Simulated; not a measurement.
CdO2:

```
Cd O
1.0
     3.47623    0.00000    0.00000
    -1.73811    3.01050    0.00000
     0.00000    0.00000    4.14808
Cd O
1 2
Direct
  0.00000 0.00000 0.00000
  0.33333 0.66667 0.24422
  0.66667 0.33333 0.75578
```

The cell comes from a database or a generator and needn't be the stable form of this composition.

A run of the program on this cell left the log below. Logs are shortened: lines on timing, memory, paths and dates and some standing lists are left out, and cuts for length are marked.

```text
Warning: RAYON_NUM_THREADS=2 ignored (pool sized by the plan → 2); use --threads N
LAPW: plane waves up to 9.035 Å⁻¹, error target 2.0e-3 eV per atom; small_component_spin mean_spin; O in spheres of 0.996 Å, 8 of its electrons in bands, Dirac shells []; Cd in spheres of 1.252 Å, 30 of its electrons in bands, Dirac shells [] (how accurate: hamiltonian.pseudopotentials.lapw.basis_error, Limitations)
Engine: dft, x86_64-unknown-linux-gnu
Pseudopotentials: kind: all_electron
Pseudopotential: Cd, LAPW, valence charge 30, lapw/all_electron/scalar/gaussian/Cd, Koelling and Harmon's equation, gaussian nucleus
Pseudopotential: O, LAPW, valence charge 8, lapw/all_electron/scalar/gaussian/O, Koelling and Harmon's equation, gaussian nucleus
Functional definition: PBEsol
  exchange = pbesol_x
  correlation = pbesol_c
Crystal: 3 atoms, lattice volume = 43.410 Å³
Basis set: ecut = 311.0377905458698 eV, 527 PW (Γ), exchange–correlation at level 2
Bands: 28, of which v1, the nominal top of the filled ones, is band 23 counted from 1 (22 counted from 0)
Symmetry: 12 space group operations
Space group: P-3m1 (ITA 164), of the structure as read, at distance tolerance 3.5e-5 Å
k-points: 69 of 567
Non-local potential: Cd, projectors of the file, none
Non-local potential: O, projectors of the file, none
Initial density: superposition of atomic densities (chi_scale 0.1, normalization cell, long waves kept (reshape's long-wave potential 0.05 eV rms))
Initial wavefunctions: plane waves of lowest kinetic energy (no species holds an atomic orbital)
Functional: x = pbesol(κ = 0.804, μ = 0.12345679012345678), c = pbesol(β = 0.046)
iter 1 solved again at ethr=1.04e-2 eV; its pass at ethr=1.00e-1 eV (dr2=4.77e0 eV) is discarded
SCF iter   1: F=—  HF=-156245.036949 eV  |F-HF|=—  |Δ(HF+E_count)|=         —  Δρ=8.32e-2  dr2=4.77e0  ethr=1.04e-2  ⟨swp⟩=2.0  Hψ=11382  notcnv=0
preconditioner: auto → LDOS  [metal: Δε(μ)=0.019 eV  Ē_g=13.841 eV  σ=0.050 eV  W_gap=0.10  n_scr=20 (ndim 8)  ℏωp=27.6 eV  f_vac=0.172  D(μ)=3.77/eV (n_scr^D=52)  β→1.0]
SCF iter   2: F=—  HF=-156243.969138 eV  |F-HF|=—  |Δ(HF+E_count)|=    1.07e0  Δρ=4.09e-2  dr2=1.00e0  ethr=1.04e-2  ⟨swp⟩=2.0  Hψ=5452  notcnv=0
SCF iter   3: F=—  HF=-156243.657696 eV  |F-HF|=—  |Δ(HF+E_count)|=   3.11e-1  Δρ=3.40e-2  dr2=8.53e-1  ethr=2.17e-3  ⟨swp⟩=2.0  Hψ=5934  notcnv=0
iter 4 solved again at ethr=1.47e-4 eV; its pass at ethr=1.86e-3 eV (dr2=6.77e-2 eV) is discarded
SCF iter   4: F=—  HF=-156243.319455 eV  |F-HF|=—  |Δ(HF+E_count)|=   3.38e-1  Δρ=9.99e-3  dr2=6.75e-2  ethr=1.47e-4  ⟨swp⟩=2.0  Hψ=9486  notcnv=0
SCF iter   5: F=—  HF=-156243.256294 eV  |F-HF|=—  |Δ(HF+E_count)|=         —  Δρ=2.24e-3  dr2=3.03e-3  ethr=1.47e-4  ⟨swp⟩=2.0  Hψ=5936  notcnv=0
the basis was enlarged: its passes take 22.2 KiB over the memory plan, 2 of 2 planned eigensolver slots
SCF iter   6: F=—  HF=-156243.255427 eV  |F-HF|=—  |Δ(HF+E_count)|=   8.68e-4  Δρ=5.97e-4  dr2=1.29e-4  ethr=6.59e-6  ⟨swp⟩=2.0  Hψ=5659  notcnv=0
SCF iter   7: F=—  HF=-156243.255504 eV  |F-HF|=—  |Δ(HF+E_count)|=   7.71e-5  Δρ=1.96e-4  dr2=8.55e-6  ethr=2.80e-7  ⟨swp⟩=3.0  Hψ=6076  notcnv=0
SCF iter   8: F=—  HF=-156243.255500 eV  |F-HF|=—  |Δ(HF+E_count)|=   3.81e-6  Δρ=5.19e-5  dr2=9.42e-7  ethr=1.86e-8  ⟨swp⟩=2.7  Hψ=5710  notcnv=0
SCF iter   9: F=-156243.255500 eV  HF=-156243.255500 eV  |F-HF|=4.17e-8  |Δ(HF+E_count)|=   3.76e-7  Δρ=1.09e-5  dr2=8.47e-8  ethr=2.05e-9  ⟨swp⟩=3.0  Hψ=5945  notcnv=0
SCF 1 converged in 9 iterations: F = -156243.255500 eV  dr2 = 8.47e-8
NSCF: frozen V_eff on 43 k-points
SCF converged after 9 iterations
Free energy (F): -156243.255500 eV
Harris-Foulkes:  -156243.255500 eV  (|F-HF|=4.17e-8)
Internal energy: -156243.215429 eV  (E = F + TS)
E sigma→0 (E₀):  -156243.235465 eV
Entropy (-TS):   -0.040071 eV (-13.357 meV/atom)
Fermi energy:    6.837034 eV
--- Per-component energies (eV) ---
  E_band       = -6296.135051
  E_kinetic    = 163450.824632
  E_xc         = -4582.541873
  E_electrostatic = -315111.498188  (all electrons and nuclei)
  E_smearing   = -0.040071  (= −TS)
  E_closure    = 0.000000  (closes the sum)
  E_atoms      = -156231.909780  (free atoms, spherical and without spin; not in F)
  Σ components = -156243.255500   (vs F -156243.255500, Δ=0.00e0)
  Basis errors (estimates in eV, not in F): energy 8.8e-4 per atom: plane waves 8.2e-4 (4.7e-4 summed), levels above the bands 4.5e-118, relativity 1.2e-7, radial functions 6.4e-5, core shells 1.4e-7; eigenvalues (radial functions only) 1.6e-5; not estimated: angular momenta, meshes, grids; target (lapw.basis_error) 2.0e-3; muffin-tin radii O 0.996 Å, Cd 1.252 Å
--- Forces (eV/Å), atoms counted from 1 ---
  atom   1  Cd     0.00000000     0.00000000     0.00000000
  atom   2  O     -0.00000000     0.00000000    -0.31006210
  atom   3  O      0.00000000    -0.00000000     0.31006210
  max |Σ_I F_I| component: 4.63e-18 eV/Å
--- Stress (GPa, compression-positive) ---
      -11.199008       0.000000      -0.000000
       -0.000000     -11.199008       0.000000
       -0.000000       0.000000      -9.218089
  P = ⅓ Tr σ = -10.5387 GPa (-105.387 kbar)
--- Band table (eV; the first three rows and the last of 69) ---
  k-point 0: bands = ["-496.7437", "-496.7437", "-381.1356", "-381.1328", "-381.1328", "-381.1013", "-381.1013", "-93.5676", "-54.6610", "-54.6489", "-54.6489", "-10.2570", "-8.8247", "-0.3996", "-0.3996", "-0.0314", "0.5807", "0.5807", "4.6510", "5.8841", "5.8841", "6.7747", "6.7747", "6.8687", "10.0531", "15.1961", "20.3449", "20.3449"]
  k-point 1: bands = ["-496.7437", "-496.7437", "-381.1356", "-381.1328", "-381.1328", "-381.1013", "-381.1013", "-93.5676", "-54.6611", "-54.6489", "-54.6489", "-10.2054", "-8.8887", "-0.3965", "-0.3965", "0.0209", "0.5767", "0.5767", "4.6712", "5.8338", "5.8338", "6.5634", "6.8346", "6.8346", "10.4294", "15.0276", "20.3648", "20.3648"]
  k-point 2: bands = ["-496.7437", "-496.7437", "-381.1356", "-381.1328", "-381.1328", "-381.1013", "-381.1013", "-93.5676", "-54.6612", "-54.6489", "-54.6489", "-10.0668", "-9.0548", "-0.3896", "-0.3896", "0.1430", "0.5681", "0.5681", "4.7529", "5.7374", "5.7374", "5.9550", "6.9523", "6.9523", "11.2561", "14.4970", "20.4241", "20.4241"]
  k-point 68: bands = ["-496.7437", "-496.7437", "-381.1356", "-381.1328", "-381.1328", "-381.1013", "-381.1013", "-93.5672", "-54.6603", "-54.6540", "-54.6540", "-9.3766", "-9.3766", "0.1892", "0.1892", "0.6365", "0.6365", "0.6429", "3.4197", "4.3011", "4.3011", "4.7864", "7.1492", "7.1492", "14.7651", "16.0809", "18.2948", "18.2948"]
```

Write the input and the command behind it.

Band structure with PBEsol, no spin polarisation. The files as run (others can give the same):

input.yaml
```yaml
crystal:
  lattice:
    - [3.4762295762, 0.0, 0.0]
    - [-1.7381147881, 3.0105031223, 0.0]
    - [0.0, 0.0, 4.148076]
  atoms:
    - { symbol: Cd, position: [0.0, 0.0, 0.0] }
    - { symbol: O, position: [0.3333333333, 0.6666666667, 0.244219] }
    - { symbol: O, position: [0.6666666667, 0.3333333333, 0.755781] }
kpoints:
  mp_grid: { grid: [9, 9, 7] }
  band_path:
    path:
      - [0.0, 0.0, 0.0]
      - [0.5, 0.0, 0.0]
      - [0.3333333333, 0.3333333333, 0.0]
      - [0.0, 0.0, 0.0]
      - [0.0, 0.0, 0.5]
      - [0.5, 0.0, 0.5]
      - [0.3333333333, 0.3333333333, 0.5]
      - [0.0, 0.0, 0.5]
    npoints: 6
scf:
  occupations: { method: fermi_dirac, width: 0.05 }
hamiltonian:
  xc: pbesol
  pseudopotentials: { kind: all_electron, lapw: { basis_error: 0.002 } }
output:
  forces: true
  stress: true
  eigenvalues: true
```

Potentials or basis: all-electron LAPW, scalar-relativistic.
Run with:
```bash
$ dft run input.yaml --threads 2 --pin off --max-ram 8192MiB --backend cpu --events-out ev --progress --plain --runs-dir out
```

Cost: the PBEsol band structure behind this (3 atoms in its input) took 13 s (wall time) on 2 threads of Intel Xeon Platinum 8488C (Sapphire Rapids), with a peak memory of 0.49 GiB. The host was shared, and the program was a development build.
